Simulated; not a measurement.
MnAu2:

```
Au Mn
1.0
    -1.68150    1.68150    4.29600
     1.68150   -1.68150    4.29600
     1.68150    1.68150   -4.29600
Au Mn
2 1
Cartesian
  0.0000 0.0000 5.5848
  0.0000 0.0000 3.0072
  0.0000 0.0000 0.0000
```

Base run:

| Item | Value |
| --- | --- |
| Program | unnamed code |
| Functional | PBEsol |
| Potentials or basis | built-in PAW |
| Cutoff | 420 eV (not typed: the program's choice for these potentials) |
| k mesh | 9 × 9 × 9 |
| Occupations | fermi-dirac, width 0.05 eV |
| Spin | collinear spin, ferromagnetic start |
| Starting moments | [0.0, 0.0, 3.0] μB |
| Fixed moment | 3 μB |

Its results: pressure -2.9 GPa; site moments Au -0.01; Mn +3.17 μB; largest force 2.078 eV/Å.

Q: The run is repeated on the same cell with these changes: fixed moment from 3 μB to 5 μB; moments at the start from [0.0, 0.0, 3.0] to [0.0, 0.0, 5.0]. What comes out?

A: Pressure 7.1 GPa; site moments Au +0.21; Mn +4.15 μB; largest force 1.938 eV/Å.

Caveats: the total moment is fixed, so each spin has its own Fermi level; the PAW data sets come from PBE, with cores solved anew for the run's functional, which leaves a small shift of forces and pressure; forces of over 1 eV/Å show positions far from the minimum, so gaps and moduli don't describe the material at rest; the thresholds are loose for stress.

Of two timed runs behind this (PBEsol single point; inputs of 3 atoms), the shorter needed 8.9 s of wall time and the longer 9.7 s, on 2 threads of Arm Neoverse V1. Launch command: `dft run input.yaml --threads 2 --pin off --max-ram 5632MiB --backend cpu --events-out ev --progress --plain --runs-dir out`. The hosts were shared, so the times are rough. The program was a development build.
